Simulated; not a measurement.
LuSi2Rh2:

```
CELL_PARAMETERS angstrom
-2.00250 2.00250 4.91500
2.00250 -2.00250 4.91500
2.00250 2.00250 -4.91500
ATOMIC_POSITIONS crystal
Lu 0.00000 0.00000 0.00000
Rh 0.25000 0.75000 0.50000
Rh 0.75000 0.25000 0.50000
Si 0.63800 0.63800 0.00000
Si 0.36200 0.36200 0.00000
```

| Item | Value |
| --- | --- |
| Program | unnamed code |
| Task | relaxation of cell and atoms |
| Functional | BLYP |
| Dispersion | D4 |
| Potentials or basis | built-in PAW |
| Cutoff | 420 eV (not typed: the program's choice for these potentials) |
| k mesh | 9 × 9 × 9 |
| Occupations | fermi-dirac, width 0.05 eV |
| Spin | no spin polarisation |

At the start: volume 15.77 Å³/atom.

Problem. Where does the relaxation end?

Solution. It ends after 7 steps and the volume is 15.75 Å³/atom (-0.1 %); space group I4/mmm (No. 139, to 0.05 Å).

Step by step:
```tsv
step	energy change (eV)	largest force (eV/Å)	volume (Å³)
1	0.0000	3.5823	78.84
2	-0.6899	0.0998	76.19
3	-0.7098	0.1939	80.75
4	-0.7385	0.0237	78.89
5	-0.7388	0.0153	78.76
6	-0.7388	0.0007	78.77
7	-0.7388	0.0008	78.77
```

Final structure:
```yaml
crystal:
  lattice:
    - [-2.00573, 2.00573, 4.89508]
    - [2.00573, -2.00573, 4.89508]
    - [2.00573, 2.00573, -4.89508]
  atoms:
    - { symbol: Lu, position: [0.00000, 0.00000, 0.00000] }
    - { symbol: Rh, position: [0.25000, 0.75000, 0.50000] }
    - { symbol: Rh, position: [0.75000, 0.25000, 0.50000] }
    - { symbol: Si, position: [0.61882, 0.61882, 0.00000] }
    - { symbol: Si, position: [0.38118, 0.38118, 0.00000] }
```

Caveat: the plane-wave basis is chosen anew once the cell has moved, so the energies of steps on either side of that aren't comparable; pairwise dispersion overbinds metals, which lowers pressure and volume; the PAW data sets come from PBE, with cores solved anew for the run's functional, which leaves a small shift of forces and pressure.

Run time: the BLYP+D4 cell relaxation behind this (5 atoms in its input) took 35 s of wall time on 2 threads of AMD EPYC 9R14 (Zen 4), with a peak memory of 0.66 GiB. Command: `dft run input.yaml --threads 2 --pin off --max-ram 5632MiB --backend cpu --events-out ev --progress --plain --runs-dir out`. The host was shared, so the time is rough. The program was a development build.
